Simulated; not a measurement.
What does this script print? It uses the Python package of the program (0.2.0).

The script, `restart.py`:
```python
# -*- coding: utf-8 -*-
"""Start a denser mesh for TaSe2 from a saved density."""

from dataclasses import dataclass

import dft as az
import numpy as np


@dataclass(frozen=True)
class RunConfig:
    functional: str = "pbesol"
    vdw: str = "d3bjatm"
    ecut: int = 420
    occupations: str = "cold"
    sigma: float = 0.1
    max_iterations: int = 50


opts = RunConfig()


def main():
    vectors = np.array([
        [3.50985, 0.0, 0.0],
        [-1.75492, 3.03962, 0.0],
        [0.0, 0.0, 6.5996],
    ])
    cell = (
        az.Lattice.of(vectors)
        .atom("Ta", (0.0, 0.0, 0.0))
        .atom("Se", (2 / 3, 1 / 3, 0.75339))
        .atom("Se", (1 / 3, 2 / 3, 0.24661))
    )

    calculation = cell.calculation()
    calculation = calculation.functional(opts.functional, dispersion=opts.vdw)
    calculation = calculation.pseudopotentials("paw")
    calculation = calculation.basis(opts.ecut)
    calculation = calculation.occupations(opts.occupations, width=opts.sigma)
    calculation = calculation.scf(max_iterations=opts.max_iterations)
    coarse = calculation.kpoints(*(3, 3, 2)).checkpoint(write="state").run(threads=1, pin="off").report
    warm = calculation.kpoints(*(7, 7, 4)).checkpoint(read="state").run(threads=1, pin="off").report
    cold = calculation.kpoints(*(7, 7, 4)).run(threads=1, pin="off").report
    for label, report in (("coarse", coarse), ("fine, from the saved density", warm), ("fine, fresh start", cold)):
        print(f"{label:30s} F = {report['free_energy_ev']:.5f} eV  iterations {report['n_iterations']}")


if __name__ == "__main__":
    main()
```

Output of `python restart.py`:
```text
coarse                         F = -20658.34398 eV  iterations 6
fine, from the saved density   F = -20658.37951 eV  iterations 7
fine, fresh start              F = -20658.37951 eV  iterations 7
```

Reading the output:
- Total energies depend on the potentials; only differences at equal settings carry meaning. A total without «per atom» is that of the cell as typed.
- Dispersion corrections can be off by several per cent in the lattices of metals, and by several GPa in the pressure at a fixed cell.
- The mesh is modest for a metal, so energies can be off by several to tens of meV an atom and pressures by half a GPa or more; differences at equal mesh fare better.
- Spin-orbit coupling, which matters for elements this heavy, is left out.
- This cell is a computed structure, which may not be the phase found in nature.
- Finished in 7.2 s on 1 thread of Arm Neoverse V1 (shared host), peak memory 0.42 GiB.

(A comment or docstring line of the script was reworded after the run, the code is as it ran; lines on the test bed's own set-up are left out of the output.)
